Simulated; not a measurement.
# CuGe2P3: pressure against volume scale

Free energy against uniform scaling of the volume at fixed shape and fractions; periodic cell, basis, potentials, k mesh and filling as listed. The results are calculated, by an electronic-structure code.

The cell before it is scaled or strained (space group P3m1, No. 156):
```
cell vectors (Å)
   3.8629     0.0000     0.0000
  -1.9314     3.3454     0.0000
   0.0000     0.0000     9.3200
atoms (fractions of the cell vectors)
Cu  0.00000  0.00000  0.98005
Ge  0.66667  0.33333  0.32685
Ge  0.33333  0.66667  0.69294
P   0.00000  0.00000  0.22693
P   0.66667  0.33333  0.58639
P   0.33333  0.66667  0.93684
```

Settings of every row: functional PBEsol; dispersion none; potentials PAW; wave cutoff 450 eV; density cutoff 1800 eV; k mesh 7x7x3; k shift 0x0x0; occupations fermi dirac; smearing width 0.1 eV; spin none; SCF threshold exponent -9.

Limits: coarse k mesh, up to 40 meV an atom off; stress loosely converged; the cell comes from a prototype or a list of computed structures and needn't be the stable phase.

```csv
row,volume scale,V (Å³/atom),pressure (GPa),energy above lowest point (meV/atom)
1,0.92,18.468,3.94,9.1
2,0.9467,19.004,1.29,0.4
3,0.9733,19.538,?,?
4,1,20.074,-2.91,6.6
5,1.0267,20.61,-4.55,19.1
6,1.0533,21.144,-5.96,36.7
7,1.08,21.68,-7.16,58.7
```

Question: what pressure should row 3 give?

Worked fit of pressure. Take u = (V_r/V)^(2/3) − 1 with V_r = 20.342 Å³ an atom, which is twice the finite (Eulerian) strain; such expansions in the strain, on which the Birch-Murnaghan equation of state is built, carry the rest volume and the bulk modulus. The shown rows have u = 0.06655, 0.0464, 0.00888, -0.00869, -0.02545, -0.04158. Least squares give pressure = −3.762 + 93.9 × u + 306.8 × u² + 326 × u³ GPa; a parabola predicts inner rows, each left out in turn, worse (root mean square 0.018 against 0.0097 GPa). The rows lie off it by 0.00, 0.00, -0.01, 0.01, 0.00, 0.00. The pressure vanishes at u = 0.0357, or V = 19.3 Å³ an atom, and there the bulk modulus at fixed shape and fractions is B = −V dP/dV = (2/3)(1 + u) dP/du = 80.8 GPa. Letting shape and atoms relax would as a rule lower it, by much in layered, chain or molecular crystals. The withheld row has u = 0.02725, so the fit gives −3.762 + 93.9 × (0.02725) + 306.8 × (0.02725)² + 326 × (0.02725)³ = -0.97 GPa.

The calculation gave -0.97 GPa. The fit meets it to the printed digit.

The other values of row 3: energy above lowest point 0 meV/atom.

Run times: 7 timed runs behind this (inputs of 6 atoms) took 11 to 15 s of wall time each (median 13 s), on one thread of Arm Neoverse V1. The hosts were shared with other jobs. The program was a development build.
